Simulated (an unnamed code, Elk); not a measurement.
## NbN: near-edge spectrum at the N K edge

```
CELL_PARAMETERS angstrom
2.94000 0.00000 0.00000
-1.47000 2.54611 0.00000
0.00000 0.00000 2.79000
ATOMIC_POSITIONS crystal
Nb 0.00000 0.00000 0.50000
N 0.66667 0.33333 0.00000
```

Atoms are numbered in the order listed.

The cell comes from COD entry 1539262, which wasn't checked; take it as a given geometry.

Method: DFT, PBE, all-electron APW+lo, Dirac cores, scalar-relativistic bands (Elk 11.2.3 with local patches).

Settings: a Γ-centred 11×11×10 k mesh, Fermi–Dirac smearing of 0.272 eV, R·Kmax = 8 on the mean sphere radius, lmax = 10, no spin polarisation; the unnamed code's LAPW agrees with Elk's plain run of this crystal in finding no gap (where the two part, Elk's levels and gaps are left out).

The N 1s shell is put among the bands by a local orbital, and Im ε is summed over dipole transitions between independent particles: no core hole and no many-body shifts, Lorentzian width 0.27 eV, then smoothed by a Gaussian of σ = 0.45 eV. The mean is that of the xx, yy and zz components. Energies count from the threshold (the core level to the lowest empty state), 378 eV on the Kohn–Sham scale; measured edges lie higher. Heights depend on the basis, and the smearing of the occupations adds weight just under the threshold. Peak positions grow less certain, by 1 to 2 eV, past some 12 eV over an onset, and fine ripples come from the finite k mesh.

Intensity scaled to 100 at the maximum of the mean:

```json
{"E − threshold (eV)": "-1.4", "mean": "2", "E ∥ x": "2", "E ∥ y": "2", "E ∥ z": "3"}
{"E − threshold (eV)": "-0.6", "mean": "4", "E ∥ x": "4", "E ∥ y": "4", "E ∥ z": "5"}
{"E − threshold (eV)": "0.2", "mean": "8", "E ∥ x": "8", "E ∥ y": "8", "E ∥ z": "8"}
{"E − threshold (eV)": "1.0", "mean": "21", "E ∥ x": "23", "E ∥ y": "23", "E ∥ z": "17"}
{"E − threshold (eV)": "1.8", "mean": "44", "E ∥ x": "48", "E ∥ y": "48", "E ∥ z": "36"}
{"E − threshold (eV)": "2.6", "mean": "62", "E ∥ x": "69", "E ∥ y": "69", "E ∥ z": "48"}
{"E − threshold (eV)": "3.4", "mean": "70", "E ∥ x": "79", "E ∥ y": "79", "E ∥ z": "51"}
{"E − threshold (eV)": "4.1", "mean": "89", "E ∥ x": "95", "E ∥ y": "95", "E ∥ z": "77"}
{"E − threshold (eV)": "4.9", "mean": "100", "E ∥ x": "97", "E ∥ y": "97", "E ∥ z": "106"}
{"E − threshold (eV)": "5.7", "mean": "93", "E ∥ x": "89", "E ∥ y": "89", "E ∥ z": "100"}
{"E − threshold (eV)": "6.5", "mean": "61", "E ∥ x": "65", "E ∥ y": "65", "E ∥ z": "54"}
{"E − threshold (eV)": "7.3", "mean": "30", "E ∥ x": "32", "E ∥ y": "32", "E ∥ z": "27"}
{"E − threshold (eV)": "8.1", "mean": "22", "E ∥ x": "21", "E ∥ y": "21", "E ∥ z": "26"}
{"E − threshold (eV)": "8.9", "mean": "25", "E ∥ x": "21", "E ∥ y": "21", "E ∥ z": "33"}
{"E − threshold (eV)": "9.7", "mean": "29", "E ∥ x": "22", "E ∥ y": "22", "E ∥ z": "45"}
{"E − threshold (eV)": "10.5", "mean": "37", "E ∥ x": "24", "E ∥ y": "24", "E ∥ z": "62"}
{"E − threshold (eV)": "11.3", "mean": "41", "E ∥ x": "27", "E ∥ y": "27", "E ∥ z": "71"}
{"E − threshold (eV)": "12.1", "mean": "35", "E ∥ x": "30", "E ∥ y": "30", "E ∥ z": "44"}
{"E − threshold (eV)": "12.9", "mean": "39", "E ∥ x": "43", "E ∥ y": "43", "E ∥ z": "32"}
{"E − threshold (eV)": "13.7", "mean": "44", "E ∥ x": "53", "E ∥ y": "53", "E ∥ z": "26"}
{"E − threshold (eV)": "14.5", "mean": "42", "E ∥ x": "54", "E ∥ y": "54", "E ∥ z": "18"}
{"E − threshold (eV)": "15.3", "mean": "47", "E ∥ x": "61", "E ∥ y": "61", "E ∥ z": "17"}
{"E − threshold (eV)": "16.1", "mean": "40", "E ∥ x": "51", "E ∥ y": "51", "E ∥ z": "17"}
{"E − threshold (eV)": "16.8", "mean": "24", "E ∥ x": "26", "E ∥ y": "26", "E ∥ z": "22"}
{"E − threshold (eV)": "17.6", "mean": "26", "E ∥ x": "22", "E ∥ y": "22", "E ∥ z": "35"}
```

(1) List the distinct peaks of the mean spectrum (prominence of 5 units or more within this range), on the full energy grid.

Results:

(1) 5.1 eV (100), 11.1 eV (41), 15.4 eV (47).

Wall time with 2 atoms in the input: unnamed code, 85 s, on one thread (processor not recorded). Time covers all that its run computed. The unnamed code was a development build.
